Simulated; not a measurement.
# Ba4Sb2O: the cost of one run

Program: an electronic-structure code. Level of theory: DFT PBE, scalar-relativistic, plane waves, PAW. These are calculated values, not measurements.

### 1 The structure to begin with

Symmetry: I4/mmm, No. 139, tetragonal system. The conventional cell has a = 5.116 Å, b = 5.116 Å, c = 17.946 Å, α = 90.00°, β = 90.00°, γ = 90.00°. Ba (site symmetry 4mm) has 1 O at 3.10 Å and 1 Sb at 3.42 Å as nearest neighbours. Sb (site symmetry 4mm) has 9 Ba at 3.42 to 3.67 Å as nearest neighbours. O (site symmetry 4/mmm) has 6 Ba at 2.56 to 3.10 Å as nearest neighbours.

As a file:

```
CELL_PARAMETERS angstrom
-2.55800 2.55800 8.97300
2.55800 -2.55800 8.97300
2.55800 2.55800 -8.97300
ATOMIC_POSITIONS crystal
Ba 0.32751 0.32751 0.00000
Ba 0.67249 0.67249 0.00000
Ba 0.50000 0.00000 0.50000
Ba 0.00000 0.50000 0.50000
Sb 0.13680 0.13680 0.00000
Sb 0.86320 0.86320 0.00000
O 0.50000 0.50000 0.00000
```

The structure comes from the Crystallography Open Database.

(A quick probe on a coarse mesh, which set the mesh and smearing, is not shown.)

### 3 The listed cell as it stands

The input, input.yaml:

```yaml
crystal:
  lattice:
    - [-2.558, 2.558, 8.973]
    - [2.558, -2.558, 8.973]
    - [2.558, 2.558, -8.973]
  atoms:
    - { symbol: Ba, position: [0.32751, 0.32751, 0.0] }
    - { symbol: Ba, position: [0.67249, 0.67249, 0.0] }
    - { symbol: Ba, position: [0.5, 0.0, 0.5] }
    - { symbol: Ba, position: [0.0, 0.5, 0.5] }
    - { symbol: Sb, position: [0.1368, 0.1368, 0.0] }
    - { symbol: Sb, position: [0.8632, 0.8632, 0.0] }
    - { symbol: O, position: [0.5, 0.5, 0.0] }
basis:
  ecutwfc: 420
kpoints:
  mp_grid: { grid: [10, 10, 10] }
hamiltonian:
  xc: pbe
scf:
  occupations: { method: gaussian, width: 0.02 }
output:
  forces: true
  stress: true
  eigenvalues: true
  populations: true
```

**Question.** How long does this run take on 1 thread of an x86-64 CPU, shared host, and how much memory does it need?

About 80 s, with a peak of 0.99 GiB.
